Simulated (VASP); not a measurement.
# InSb (Pmm2) in VASP: further runs

The runs below take InSb through relaxation of cell and atoms, with PBE.

Everything below comes from runs of VASP 6.6.1. Logs are shortened: lines on timing, memory, paths and dates and some standing lists are left out, and cuts for length are marked.

## (1) The crystal as given

Symmetry: Pmm2, No. 25, orthorhombic system. The conventional cell has a = 2.919 Å, b = 5.618 Å, c = 3.066 Å, α = 90.00°, β = 90.00°, γ = 90.00°. In (site symmetry mm2) is surrounded by 2 Sb at 2.91 Å and 4 In at 2.92 to 3.07 Å. Sb (site symmetry mm2) has 2 In at 2.91 Å and 4 Sb at 2.92 to 3.07 Å as nearest neighbours.

Measurements of this composition are mostly on another form, of space group No. 216.

## (2) Relaxation of cell and atoms, PBE

INCAR reads:

```
SYSTEM = InSb
ALGO = Normal
EDIFF = 1E-6
EDIFFG = -0.01
ENCUT = 520
GGA = PE
IBRION = 2
ISIF = 3
ISMEAR = 0
LASPH = .TRUE.
LCHARG = .FALSE.
LREAL = .FALSE.
LWAVE = .FALSE.
NELM = 120
NSW = 90
PREC = Accurate
SIGMA = 0.1
```

KPOINTS reads:

```
k-points
0
G
  15 8 14
  0 0 0
```

POSCAR reads:

```
InSb
1.0
    2.9190000000      0.0000000000      0.0000000000
    0.0000000000      5.6180000000      0.0000000000
    0.0000000000      0.0000000000      3.0660000000
In Sb
1 1
Direct
    0.0000000000      0.0000000000      0.0000000000
    0.0000000000      0.5000000000      0.7500000000
```

Potentials or basis: VASP PAW PBE potentials, release 64 (In_d, Sb).

Run with:

```bash
$ cat potpaw_PBE.64/In_d/POTCAR potpaw_PBE.64/Sb/POTCAR > POTCAR
$ mpirun -np 1 vasp_std > vasp.out
```

OUTCAR:

```text
SYSTEM = InSb
   EDIFF = 1E-6
   EDIFFG = -0.01
   ENCUT = 520
   GGA = PE
   IBRION = 2
   ISIF = 3
   ISMEAR = 0
   LASPH = .TRUE.
   LREAL = .FALSE.
   NELM = 120
   NSW = 90
   PREC = Accurate

 ion  position               nearest neighbor table
   1  0.000  0.000  0.000-   2 2.91   2 2.91   2 3.63   2 3.63
   2  0.000  0.500  0.750-   1 2.91   1 2.91   1 3.63   1 3.63

  LATTYP: Found a simple orthorhombic cell.
 ALAT       =     2.9190000000
 B/A-ratio  =     1.0503597122
 C/A-ratio  =     1.9246317232

  Lattice vectors:

 A1 = (  -2.9190000000,   0.0000000000,   0.0000000000)
 A2 = (   0.0000000000,   0.0000000000,   3.0660000000)
 A3 = (   0.0000000000,   5.6180000000,   0.0000000000)

Analysis of symmetry for initial positions (statically):
=====================================================================
 Subroutine PRICEL returns:
 Original cell was already a primitive cell.

 Routine SETGRP: Setting up the symmetry group for a
 simple orthorhombic supercell.

 Subroutine GETGRP returns: Found  4 space group operations
 (whereof  4 operations were pure point group operations)
 out of a pool of  8 trial point group operations.

The static configuration has the point symmetry C_2v.

Analysis of symmetry for dynamics (positions and initial velocities):
=====================================================================
 Subroutine PRICEL returns:
 Original cell was already a primitive cell.

 Routine SETGRP: Setting up the symmetry group for a
 simple orthorhombic supercell.

 Subroutine GETGRP returns: Found  4 space group operations
 (whereof  4 operations were pure point group operations)
 out of a pool of  8 trial point group operations.

The dynamic configuration has the point symmetry C_2v.

 Subroutine INISYM returns: Found  4 space group operations
 (whereof  4 operations are pure point group operations),
 and found     1 'primitive' translations

----------------------------------------------------------------------------------------

                                     Primitive cell

  volume of cell :      50.2792

  direct lattice vectors                    reciprocal lattice vectors
     2.919000000  0.000000000  0.000000000     0.342583076  0.000000000  0.000000000
     0.000000000  5.618000000  0.000000000     0.000000000  0.177999288  0.000000000
     0.000000000  0.000000000  3.066000000     0.000000000  0.000000000  0.326157860

  length of vectors
     2.919000000  5.618000000  3.066000000     0.342583076  0.177999288  0.326157860

  position of ions in fractional coordinates (direct lattice)
     0.000000000  0.000000000  0.000000000
     0.000000000  0.500000000  0.750000000

[... 73 lines left out ...]
   LASPH  =      T    aspherical Exc in radial PAW
   ENCUT  =  520.0 eV  38.22 Ry    6.18 a.u.   5.43 10.45  5.70*2*pi/ulx,y,z
   NELM   =    120;   NELMIN=  2; NELMDL= -5     # of ELM steps
   EDIFF  = 0.1E-05   stopping-criterion for ELM
   LREAL  =      F    real-space projection
   EDIFFG = -.1E-01   stopping-criterion for IOM
   NSW    =     90    number of steps for IOM
   IBRION =      2    ionic relax: 0-MD 1-quasi-New 2-CG
   NFREE  =      1    steps in history (QN), initial steepest desc. (CG)
   ISIF   =      3    stress and relaxation
   ISYM   =      2    0-nonsym 1-usesym 2-fastsym
   POTIM  = 0.5000    time-step for ionic-motion
   TEBEG  =    0.0;   TEEND  =   0.0 temperature during run
   PSTRESS=    0.0 pullay stress
   NELECT =      18.0000    total number of electrons
   NUPDOWN=      -1.0000    fix difference up-down
   EMIN   =  10.00;   EMAX   =-10.00  energy-range for DOS
   EFERMI =   0.00;   METHOD = LEGACY
   ISMEAR =     0;   SIGMA  =   0.10  broadening in eV -4-tet -1-fermi 0-gaus
   EFERMI_NEDOS =   21; number of points for ismear=-14 and -15
   IALGO  =     38    algorithm
   IMIX   =      4    mixing-type and parameters
     AMIX     =   0.40;   BMIX     =  1.00
     AMIX_MAG =   1.60;   BMIX_MAG =  1.00
  volume/ion in A,a.u.               =      25.14       169.65
  Fermi-wavevector in a.u.,A,eV,Ry     =   1.162438  2.196689 18.385026  1.351261
  Thomas-Fermi vector in A             =   2.298999
   LORBIT       =      0    0 simple, 1 ext, 2 COOP (PROOUT), +10 PAW based schemes
   GGA     = PE    functional components
   LHFCALC =     F    Hartree Fock is set to
   AEXX    =    0.0000 exact exchange contribution
   IVDW    =     0    specifies the selected vdW correction
   LEPSILON=     F    determine dielectric tensor
   LRPA    =     F    only Hartree local field effects (RPA)
 conjugate gradient relaxation of ions
 non-spin polarized calculation
 Gauss-broadening in eV      SIGMA  =   0.10
  energy-cutoff  :      520.00
  volume of cell :       50.28
 maximum number of plane-waves:      1384
 NGX is ok and might be reduce to    24
   NGX = 11   NGY = 21   NGZ = 11

--------------------------------------- Ionic step        1  -------------------------------------------

 number of electron      18.0000000 magnetization

 Free energy of the ion-electron system (eV)
  ---------------------------------------------------
  ext. energy  EPLUGINS =         0.00000000
  ---------------------------------------------------
  free energy    TOTEN  =        -6.33381778 eV

  energy without entropy =       -6.32915005  energy(sigma->0) =       -6.33148392

 E-fermi :   8.6305     XC(G=0): -10.3938

 val. band max:        8.6281154609   @ k =   0.0667   0.2500   0.3571
 cond. band min:       8.6555220182   @ k =   0.2667   0.0000   0.3571
 fundamental gap:      0.0274065573
 Fermi energy:         8.6304754173

 k-point     1 :       0.0000    0.0000    0.0000
  band No.  band energies     occupation
      1      -6.5500      2.00000
      2      -6.3459      2.00000
      3      -5.9022      2.00000
      4      -5.8070      2.00000
      5      -5.7049      2.00000
      6      -3.9264      2.00000
      7       1.8262      2.00000
      8       3.2327      2.00000
      9      12.2636      0.00000
     10      13.5799      0.00000
     11      14.9175      0.00000
     12      15.7499      0.00000
     13      17.2450      0.00000
[... 583 lines left out ...]
--------------------------------------- Ionic step        7  -------------------------------------------

 number of electron      17.9999992 magnetization

 Free energy of the ion-electron system (eV)
  ---------------------------------------------------
  ext. energy  EPLUGINS =         0.00000000
  ---------------------------------------------------
  free energy    TOTEN  =        -6.57140463 eV

  energy without entropy =       -6.56566112  energy(sigma->0) =       -6.56853287

 E-fermi :   6.6674     XC(G=0):  -9.6818

 val. band max:        6.6639674786   @ k =   0.3333   0.5000   0.0714
 cond. band min:       6.6869586000   @ k =   0.4000   0.0000   0.0714
 fundamental gap:      0.0229911214
 Fermi energy:         6.6673870432

 k-point     1 :       0.0000    0.0000    0.0000
  band No.  band energies     occupation
      1      -8.2097      2.00000
      2      -7.9937      2.00000
      3      -7.6958      2.00000
      4      -7.6479      2.00000
      5      -7.5810      2.00000
      6      -4.8131      2.00000
      7       0.0026      2.00000
      8       2.2207      2.00000
      9      10.3712      0.00000
     10      11.2159      0.00000
     11      12.1396      0.00000
     12      13.2310      0.00000
     13      14.9108      0.00000
[... 397 lines left out ...]
  FREE ENERGIE OF THE ION-ELECTRON SYSTEM (eV)
  ---------------------------------------------------
  free  energy   TOTEN  =        -6.5714046309 eV

  energy  without entropy=       -6.5656611174  energy(sigma->0) =       -6.56853287

 reached required accuracy - stopping structural energy minimisation
```

Run time: 5 min. Hardware: 1 thread of Intel Xeon Platinum 8488C (Sapphire Rapids), shared host; peak memory 0.37 GiB.

Results:

```yaml
Free_energy: -6.5714 eV
Relaxed_volume: 29.39 Å³/atom
Relaxed_cell: a = 3.050 Å, b = 6.105 Å, c = 3.156 Å, α = 90.00°, β = 90.00°, γ = 90.00°
Space_group_after_relaxing_to_0.05_Å: Pmm2 (No. 25)
Energy_gained_by_relaxing: 118.8 meV/atom
Ionic_steps: 7
Pressure_after_relaxing: 0.0 GPa
Band_gap_on_the_k_mesh: none (metal or under the smearing width)
```

Forces on the atoms (eV/Å):
```
In   0.000  0.000  0.003
Sb   0.000  0.000 -0.003
```

The path:
```
step  energy change (eV)  largest force (eV/Å)  pressure (GPa)  volume (Å³)
   1              0.0000                0.2153            9.75        50.28
   2             -0.2088                0.0083           -2.14        62.24
   3             -0.2316                0.0436           -0.04        58.77
   4             -0.2316                0.0409           -0.19        58.95
   5             -0.2360                0.0219           -0.09        58.82
   6             -0.2372                0.0077            0.04        58.72
   7             -0.2376                0.0027            0.02        58.77
```

Final structure:
```xyz
2
Lattice="3.0504 0.0000 0.0000 0.0000 6.1055 0.0000 0.0000 0.0000 3.1557" Properties=species:S:1:pos:R:3 pbc="T T T"
In    0.0000    0.0000    0.0123
Sb    0.0000    3.0527    2.3545
```

Levels at points of the mesh, in eV from the Fermi level:
```tsv
k point	band 5	band 6	band 7	band 8	band 9	band 10	band 11	band 12	band 13
(0.00, 0.00, 0.00)	-14.25	-11.48	-6.66	-4.45	3.70	4.55	5.47	6.56	8.24
(0.00, 0.50, 0.00)	-14.25	-11.32	-8.00	-0.70	0.43	3.71	4.73	7.33	7.63
(0.00, 0.00, 0.50)	-14.30	-9.07	-5.30	-3.05	-1.94	-1.58	1.83	6.54	9.15
(0.00, 0.50, 0.50)	-14.30	-8.97	-4.80	-4.76	-2.81	1.74	3.24	6.06	6.64
```

Caveat: the volume moved by over 15 % at a fixed basis, so the end points are rough; the volume moved by +17 % from the deposited cell, more than functionals usually miss. PBE usually gives volumes a little too large and moduli too small.

## (3) Relaxation of cell and atoms, PBE

This run uses another cell than the first one, of 29.39 Å³/atom, 1.169 times its volume.

INCAR: that of step 2 with these lines changed.

```diff
@@ -2,4 +2,4 @@
 ALGO = Normal
-EDIFF = 1E-6
-EDIFFG = -0.01
+EDIFF = 1E-7
+EDIFFG = -0.005
 ENCUT = 520
@@ -14,3 +14,4 @@
 NELM = 120
-NSW = 90
+NSW = 60
+POTIM = 0.3
 PREC = Accurate
```

KPOINTS is that of step 2.

POSCAR reads:

```
InSb                                    
1.0
    3.0504026710      0.0000000000      0.0000000000
    0.0000000000      6.1054730242      0.0000000000
    0.0000000000      0.0000000000      3.1556612512
  In              Sb            
     1     1
Direct
     0.0000000000000000    0.0000000000000000    0.0038872606855848
     0.0000000000000000    0.5000000000000000    0.7461127393144151
```

Potentials or basis: VASP PAW PBE potentials, release 64 (In_d, Sb).

Run with:

```bash
$ cat potpaw_PBE.64/In_d/POTCAR potpaw_PBE.64/Sb/POTCAR > POTCAR
$ mpirun -np 1 vasp_std > vasp.out
```

It took 2.4 min on 1 thread of Intel Xeon Platinum 8488C (Sapphire Rapids), shared host; peak memory 0.4 GiB.

It converged, with:

```
Free energy                            : -6.5728 eV
Relaxed volume                         : 29.38 Å³/atom
Relaxed cell                           : a = 3.052 Å, b = 6.106 Å, c = 3.154 Å, α = 90.00°, β = 90.00°, γ = 90.00°
Space group after relaxing (to 0.05 Å) : Pmm2 (No. 25)
Energy gained by relaxing              : 0.0 meV/atom
Ionic steps                            : 3
Pressure after relaxing                : 0.0 GPa
Band gap on the k mesh                 : none (metal or under the smearing width)
```

Final structure:
```xyz
2
Lattice="3.0516 0.0000 0.0000 0.0000 6.1059 0.0000 0.0000 0.0000 3.1538" Properties=species:S:1:pos:R:3 pbc="T T T"
In    0.0000    0.0000    0.0124
Sb    0.0000    3.0530    2.3529
```

Levels at points of the mesh, in eV from the Fermi level:
```
           k point  band 6  band 7  band 8  band 9  band 10  band 11  band 12  band 13
(0.00, 0.00, 0.00)  -11.48   -6.67   -4.45    3.72     4.54     5.47     6.58     8.24
(0.00, 0.50, 0.00)  -11.32   -8.00   -0.71    0.43     3.73     4.72     7.34     7.64
(0.00, 0.00, 0.50)   -9.07   -5.30   -3.05   -1.93    -1.58     1.83     6.53     9.15
(0.00, 0.50, 0.50)   -8.96   -4.79   -4.76   -2.81     1.74     3.25     6.06     6.45
```
